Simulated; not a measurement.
A crystal relaxed with r2SCAN in a PAW code has space group P-62c (No. 190) and a = 4.887 Å, c = 9.372 Å.

| atom | site | x | y | z |
| --- | --- | --- | --- | --- |
| Ba | 2a | 0.0000 | 0.0000 | 0.5000 |
| Xx | 2c | 0.6667 | 0.3333 | 0.7500 |
| B | 2d | 0.3333 | 0.6667 | 0.7500 |
| O | 6h | 0.3829 | 0.0555 | 0.2500 |
| F | 4f | 0.6667 | 0.3333 | 0.5538 |

r2SCAN gives an indirect gap of 7.20 eV, from H to Γ; the least direct gap is 7.35 eV at Γ. HSE06 gives an indirect gap of 8.30 eV, from H to Γ; the least direct gap is 8.40 eV at Γ. The PBE gap is indirect, 6.43 eV (M–K (0.80 of the way from M) to Γ), below the direct gap of 6.56 eV at Γ. Meshes: r2SCAN 6×6×4, HSE06 6×6×2, PBE 6×6×4. r2SCAN's ε∞ is 2.7 along x and y, 2.6 along z.

**Question.** Which element is Xx?
A. Ga
B. Tl
C. Al
D. In

**Answer.** C. Xx is Al: a 16-atom cell of BaAlBO3F2 (P-62c) from a materials database. Ba has 6 F at 2.87 Å and 6 O at 2.92 Å; Al has 3 O at 1.79 Å and 2 F at 1.84 Å; B has 3 O at 1.37 Å; O has 1 B at 1.37 Å and 1 Al at 1.79 Å and 2 Ba at 2.92 Å; F has 1 Al at 1.84 Å and 3 Ba at 2.87 Å.

The values are computed, spin-unpolarised, and not measurements.

The runs are scalar-relativistic, without spin-orbit coupling.

The meshes of the hybrids are coarse, so their gaps aren't converged to the digits shown.

For a response run the program warns that the ground state's bands aren't all converged, so ε∞ carries an extra error.

Cost: 7 timed runs behind this (inputs of 16 atoms) took 6.8 s to 3.3 min of wall time each (median 30 s), on one NVIDIA H100 GPU, with 2 threads of AMD EPYC 7R13 (Zen 3). For example: PBE band structure, 6.8 s; r2SCAN single point, 9.1 s; PBE relaxation, 27 s; r2SCAN relaxation, 30 s; HSE06 single point, 2.4 min. The times give a sense of scale, and aren't a controlled comparison. The hosts were shared, and the program was a development build.
